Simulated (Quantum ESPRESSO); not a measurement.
# MoP (P-6m2) in Quantum ESPRESSO: further runs, part 3 of 4

Quantum ESPRESSO 7.5. Earlier steps stand in the parts before.

## 5. Band structure, PBE

The input, pw.in:

```
&CONTROL
  calculation = 'scf'
  prefix = 'pwscf'
  outdir = './tmp'
  pseudo_dir = './pseudo'
  tprnfor = .true.
  tstress = .true.
  disk_io = 'low'
/
&SYSTEM
  ibrav = 0
  celldm(1) = 8
  nat = 2
  ntyp = 2
  ecutwfc = 70
  nbnd = 16
  occupations = 'smearing'
  smearing = 'fd'
  degauss = 0.00367493
/
&ELECTRONS
  conv_thr = 4d-10
  electron_maxstep = 120
  mixing_beta = 0.5
/
ATOMIC_SPECIES
Mo    95.9500 42_Mo_14_2.0_2.6_pbe_n_v1.0.upf
P     30.9738 15_P_5_1.8_1.9_pbe_n_v1.0.upf
CELL_PARAMETERS alat
  0.7613234124586   0.0000000000000   0.0000000000000
 -0.3806617062293   0.6593254156857   0.0000000000000
  0.0000000000000   0.0000000000000   0.7537645079601
ATOMIC_POSITIONS crystal
Mo     0.0000000000    0.0000000000    0.0000000000
P      0.3333333333    0.6666666667    0.5000000000
K_POINTS automatic
10 10 8 0 0 0
```

The input, bands.in:

```
&CONTROL
  calculation = 'bands'
  prefix = 'pwscf'
  outdir = './tmp'
  pseudo_dir = './pseudo'
  disk_io = 'low'
  verbosity = 'high'
/
&SYSTEM
  ibrav = 0
  celldm(1) = 8
  nat = 2
  ntyp = 2
  ecutwfc = 70
  nbnd = 16
  occupations = 'smearing'
  smearing = 'fd'
  degauss = 0.00367493
/
&ELECTRONS
  conv_thr = 1d-08
  electron_maxstep = 120
  mixing_beta = 0.5
  diago_full_acc = .true.
  startingwfc = 'random'
/
ATOMIC_SPECIES
Mo    95.9500 42_Mo_14_2.0_2.6_pbe_n_v1.0.upf
P     30.9738 15_P_5_1.8_1.9_pbe_n_v1.0.upf
CELL_PARAMETERS alat
  0.7613234124586   0.0000000000000   0.0000000000000
 -0.3806617062293   0.6593254156857   0.0000000000000
  0.0000000000000   0.0000000000000   0.7537645079601
ATOMIC_POSITIONS crystal
Mo     0.0000000000    0.0000000000    0.0000000000
P      0.3333333333    0.6666666667    0.5000000000
K_POINTS crystal
60
 0.0000000000  0.0000000000  0.0000000000 1
 0.0833333333  0.0000000000  0.0000000000 1
 0.1666666667  0.0000000000  0.0000000000 1
 0.2500000000  0.0000000000  0.0000000000 1
 0.3333333333  0.0000000000  0.0000000000 1
 0.4166666667  0.0000000000  0.0000000000 1
 0.5000000000  0.0000000000  0.0000000000 1
 0.4444444444  0.1111111111  0.0000000000 1
 0.3888888889  0.2222222222  0.0000000000 1
 0.3333333333  0.3333333333  0.0000000000 1
 0.2916666667  0.2916666667  0.0000000000 1
 0.2500000000  0.2500000000  0.0000000000 1
 0.2083333333  0.2083333333  0.0000000000 1
 0.1666666667  0.1666666667  0.0000000000 1
 0.1250000000  0.1250000000  0.0000000000 1
 0.0833333333  0.0833333333  0.0000000000 1
 0.0416666667  0.0416666667  0.0000000000 1
 0.0000000000  0.0000000000  0.0000000000 1
 0.0000000000  0.0000000000  0.0833333333 1
 0.0000000000  0.0000000000  0.1666666667 1
 0.0000000000  0.0000000000  0.2500000000 1
 0.0000000000  0.0000000000  0.3333333333 1
 0.0000000000  0.0000000000  0.4166666667 1
 0.0000000000  0.0000000000  0.5000000000 1
 0.0714285714  0.0000000000  0.5000000000 1
 0.1428571429  0.0000000000  0.5000000000 1
 0.2142857143  0.0000000000  0.5000000000 1
 0.2857142857  0.0000000000  0.5000000000 1
 0.3571428571  0.0000000000  0.5000000000 1
 0.4285714286  0.0000000000  0.5000000000 1
 0.5000000000  0.0000000000  0.5000000000 1
 0.4583333333  0.0833333333  0.5000000000 1
 0.4166666667  0.1666666667  0.5000000000 1
 0.3750000000  0.2500000000  0.5000000000 1
 0.3333333333  0.3333333333  0.5000000000 1
 0.2962962963  0.2962962963  0.5000000000 1
 0.2592592593  0.2592592593  0.5000000000 1
 0.2222222222  0.2222222222  0.5000000000 1
 0.1851851852  0.1851851852  0.5000000000 1
 0.1481481481  0.1481481481  0.5000000000 1
 0.1111111111  0.1111111111  0.5000000000 1
 0.0740740741  0.0740740741  0.5000000000 1
 0.0370370370  0.0370370370  0.5000000000 1
 0.0000000000  0.0000000000  0.5000000000 1
 0.5000000000  0.0000000000  0.5000000000 1
 0.5000000000  0.0000000000  0.4285714286 1
 0.5000000000  0.0000000000  0.3571428571 1
 0.5000000000  0.0000000000  0.2857142857 1
 0.5000000000  0.0000000000  0.2142857143 1
 0.5000000000  0.0000000000  0.1428571429 1
 0.5000000000  0.0000000000  0.0714285714 1
 0.5000000000  0.0000000000  0.0000000000 1
 0.3333333333  0.3333333333  0.0000000000 1
 0.3333333333  0.3333333333  0.0714285714 1
 0.3333333333  0.3333333333  0.1428571429 1
 0.3333333333  0.3333333333  0.2142857143 1
 0.3333333333  0.3333333333  0.2857142857 1
 0.3333333333  0.3333333333  0.3571428571 1
 0.3333333333  0.3333333333  0.4285714286 1
 0.3333333333  0.3333333333  0.5000000000 1
```

Potentials or basis: SPMS 1.0 PBE.

The run is started by

```
$ OMP_NUM_THREADS=1 pw.x -in pw.in > pw.out
$ OMP_NUM_THREADS=1 pw.x -in bands.in > bands.out
```

pw.out:

```text
This program is part of the open-source Quantum ESPRESSO suite
     for quantum simulation of materials; please cite
[... 9 lines left out ...]
     --------------------
     sticks:   dense  smooth     PW     G-vecs:    dense   smooth      PW
     Sum         721     721    211                15345    15345    2543

     Using Slab Decomposition

     bravais-lattice index     =            0
     lattice parameter (alat)  =       8.0000  a.u.
     unit-cell volume          =     193.7201 (a.u.)^3
     number of atoms/cell      =            2
     number of atomic types    =            2
     number of electrons       =        19.00
     number of Kohn-Sham states=           16
     kinetic-energy cutoff     =      70.0000  Ry
     charge density cutoff     =     280.0000  Ry
     scf convergence threshold =      4.0E-10
     mixing beta               =       0.5000
     number of iterations used =            8  plain     mixing
     Exchange-correlation= PBE
                           (   1   4   3   4   0   0   0)

     celldm(1)=   8.000000  celldm(2)=   0.000000  celldm(3)=   0.000000
     celldm(4)=   0.000000  celldm(5)=   0.000000  celldm(6)=   0.000000

     crystal axes: (cart. coord. in units of alat)
               a(1) = (   0.761323   0.000000   0.000000 )
               a(2) = (  -0.380662   0.659325   0.000000 )
               a(3) = (   0.000000   0.000000   0.753765 )

     reciprocal axes: (cart. coord. in units 2 pi/alat)
               b(1) = (  1.313502  0.758351 -0.000000 )
               b(2) = (  0.000000  1.516702  0.000000 )
               b(3) = (  0.000000 -0.000000  1.326674 )

     PseudoPot. # 1 for Mo read from file:
     42_Mo_14_2.0_2.6_pbe_n_v1.0.upf
     Pseudo is Norm-conserving + core correction, Zval = 14.0
     Generated using ONCVPSP code by D. R. Hamann
     Using radial grid of 1640 points,  6 beta functions with:
                l(1) =   0
                l(2) =   0
                l(3) =   1
                l(4) =   1
                l(5) =   2
                l(6) =   2

     PseudoPot. # 2 for P  read from file:
     15_P_5_1.8_1.9_pbe_n_v1.0.upf
     Pseudo is Norm-conserving + core correction, Zval =  5.0
     Generated using ONCVPSP code by D. R. Hamann
     Using radial grid of 1300 points,  6 beta functions with:
                l(1) =   0
                l(2) =   0
                l(3) =   1
                l(4) =   1
                l(5) =   2
                l(6) =   2

     atomic species   valence    mass     pseudopotential
     Mo               14.00    95.95000     Mo( 1.00)
     P                 5.00    30.97380     P ( 1.00)

     12 Sym. Ops. (no inversion) found

   Cartesian axes

     site n.     atom                  positions (alat units)
         1        Mo     tau(   1) = (   0.0000000   0.0000000   0.0000000  )
         2        P      tau(   2) = (  -0.0000000   0.4395503   0.3768823  )

     number of k points=    70  Fermi-Dirac smearing, width (Ry)=  0.0037
                       cart. coord. in units 2pi/alat
        k(    1) = (   0.0000000   0.0000000   0.0000000), wk =   0.0025000
        k(    2) = (   0.0000000   0.0000000   0.1658343), wk =   0.0050000
        k(    3) = (   0.0000000   0.0000000   0.3316686), wk =   0.0050000
        k(    4) = (   0.0000000   0.0000000   0.4975029), wk =   0.0050000
        k(    5) = (   0.0000000   0.0000000  -0.6633371), wk =   0.0025000
        k(    6) = (   0.0000000   0.1516702   0.0000000), wk =   0.0150000
[... 62 lines left out ...]
        k(   69) = (   0.3940507   0.6825158   0.4975029), wk =   0.0300000
        k(   70) = (   0.3940507   0.6825158  -0.6633371), wk =   0.0150000

     Dense  grid:    15345 G-vectors     FFT dimensions: (  36,  36,  36)

     Initial potential from superposition of free atoms

     starting charge      18.9984, renormalised to      19.0000
     Starting wfcs are   14 randomized atomic wfcs +    2 random wfcs

     Self-consistent Calculation

     iteration #  1     ecut=    70.00 Ry     beta= 0.50
     Davidson diagonalization with overlap
     ethr =  1.00E-02,  avg # of iterations =  4.6

     total energy              =    -153.98722843 Ry
     estimated scf accuracy    <       0.26154621 Ry
[... 50 lines left out ...]
     iteration #  9     ecut=    70.00 Ry     beta= 0.50
     Davidson diagonalization with overlap
     ethr =  9.55E-12,  avg # of iterations =  2.2

     End of self-consistent calculation

          k = 0.0000 0.0000 0.0000 (  1895 PWs)   bands (ev):

   -43.7474 -17.9137 -17.6943 -17.6943   3.4963  13.2476  14.1286  14.1286
    16.7195  17.7047  17.7047  21.5603  21.5603  22.9942  26.3684  26.4112
[... 118 lines left out ...]
   -43.6983 -18.1383 -17.9585 -17.7373   6.2724  11.2199  12.3934  13.1161
    15.8933  18.4109  19.2886  20.6213  23.4173  23.7769  24.2311  26.4387

          k = 0.0000-0.7584 0.0000 (  1910 PWs)   bands (ev):

   -43.7146 -18.0365 -17.8671 -17.7737   6.1294  10.1774  13.4897  13.6958
    16.1547  17.0050  19.1520  19.7938  22.0770  23.5528  25.7961  29.1550

          k = 0.0000-0.7584 0.1658 (  1918 PWs)   bands (ev):

   -43.7118 -18.0295 -17.9064 -17.7694   6.1878  10.2469  12.9711  14.4976
    15.0810  18.0292  19.4845  19.5212  21.3951  24.1841  25.9726  28.6291

          k = 0.0000-0.7584 0.3317 (  1914 PWs)   bands (ev):

   -43.7049 -18.0128 -18.0001 -17.7591   6.2883  10.4622  12.7229  13.9635
    15.4551  18.6233  18.8425  20.8365  21.0311  23.8971  26.0432  28.7297

          k = 0.0000-0.7584 0.4975 (  1912 PWs)   bands (ev):

   -43.6981 -18.0929 -17.9955 -17.7488   6.3264  10.8930  12.4721  13.2434
    16.1696  18.7894  18.8117  21.0061  22.6782  23.0820  24.4604  27.2898

          k = 0.0000-0.7584-0.6633 (  1936 PWs)   bands (ev):

   -43.6953 -18.1309 -17.9884 -17.7445   6.3240  11.2930  12.1391  12.9961
    16.3884  18.8684  19.2689  20.9810  22.4968  23.6197  24.0972  25.7378

          k = 0.1314 0.2275 0.0000 (  1904 PWs)   bands (ev):
[... 196 lines left out ...]
   -43.6919 -18.1226 -17.9221 -17.8551   6.5607  10.6535  11.6972  14.1434
    16.0340  19.0357  20.6869  20.9721  21.9276  23.0040  23.0381  27.4094

     the Fermi energy is    17.4190 ev

!    total energy              =    -154.08321701 Ry
     estimated scf accuracy    <          5.9E-11 Ry
     smearing contrib. (-TS)   =      -0.00031055 Ry
     internal energy E=F+TS    =    -154.08290646 Ry

     The total energy is F=E-TS. E is the sum of the following terms:
     one-electron contribution =     -27.64134977 Ry
     hartree contribution      =      24.65082968 Ry
     xc contribution           =     -24.67473480 Ry
     ewald contribution        =    -126.41765158 Ry

     convergence has been achieved in   9 iterations

     Forces acting on atoms (cartesian axes, Ry/au):

     atom    1 type  1   force =    -0.00000000   -0.00000000    0.00000000
     atom    2 type  2   force =     0.00000000    0.00000000    0.00000000

     Total force =     0.000000     Total SCF correction =     0.000000

     Computing stress (Cartesian axis) and pressure

          total   stress  (Ry/bohr**3)                   (kbar)     P=       27.60
   0.00020107   0.00000000   0.00000000           29.58        0.00        0.00
   0.00000000   0.00020107   0.00000000            0.00       29.58        0.00
  -0.00000000  -0.00000000   0.00016075           -0.00       -0.00       23.65

=------------------------------------------------------------------------------=
   JOB DONE.
=------------------------------------------------------------------------------=
```

bands.out:

```text
This program is part of the open-source Quantum ESPRESSO suite
     for quantum simulation of materials; please cite
         "P. Giannozzi et al., J. Phys.:Condens. Matter 21 395502 (2009);
         "P. Giannozzi et al., J. Phys.:Condens. Matter 29 465901 (2017);
         "P. Giannozzi et al., J. Chem. Phys. 152 154105 (2020);
[... 758 lines left out ...]
   -43.6912 -18.1211 -17.9069 -17.8773   6.5921  10.5442  11.7305  14.1800
    16.1203  18.9736  20.7217  21.6499  21.7108  22.3980  22.9327  28.2535

=------------------------------------------------------------------------------=
   JOB DONE.
=------------------------------------------------------------------------------=
```

It took 59 s on 1 thread of Arm Neoverse V1, shared host; peak memory 0.09 GiB.

Results:

* Free energy: -2096.4090 eV
* Pressure: 2.8 GPa
* Band gap on the k mesh: none (metal or under the smearing width)

Levels at the corners of the path, in eV from the Fermi level:
| point | band 6 | band 7 | band 8 | band 9 | band 10 | band 11 | band 12 | band 13 |
| --- | --- | --- | --- | --- | --- | --- | --- | --- |
| Γ | -4.17 | -3.29 | -3.29 | -0.70 | 0.29 | 0.29 | 4.14 | 4.14 |
| M | -7.24 | -3.93 | -3.72 | -1.26 | -0.41 | 1.73 | 2.37 | 4.66 |
| K | -6.55 | -5.24 | -3.75 | -1.51 | -0.06 | 0.69 | 0.81 | 6.84 |
| Γ | -4.17 | -3.29 | -3.29 | -0.70 | 0.29 | 0.29 | 4.14 | 4.14 |
| A | -7.82 | -2.71 | -2.71 | -1.66 | -1.66 | 1.34 | 2.95 | 2.95 |
| L | -6.13 | -5.28 | -4.42 | -1.03 | 1.45 | 1.85 | 3.56 | 5.08 |
| H | -6.87 | -5.69 | -3.24 | -1.30 | 1.55 | 3.30 | 4.23 | 4.29 |
| A | -7.82 | -2.71 | -2.71 | -1.66 | -1.66 | 1.34 | 2.95 | 2.95 |
| L | -6.13 | -5.28 | -4.42 | -1.03 | 1.45 | 1.85 | 3.56 | 5.08 |
| M | -7.24 | -3.93 | -3.72 | -1.26 | -0.41 | 1.73 | 2.37 | 4.66 |
| K | -6.55 | -5.24 | -3.75 | -1.51 | -0.06 | 0.69 | 0.81 | 6.84 |
| H | -6.87 | -5.69 | -3.24 | -1.30 | 1.55 | 3.30 | 4.23 | 4.29 |

(Part 3 of 4 ends here.)
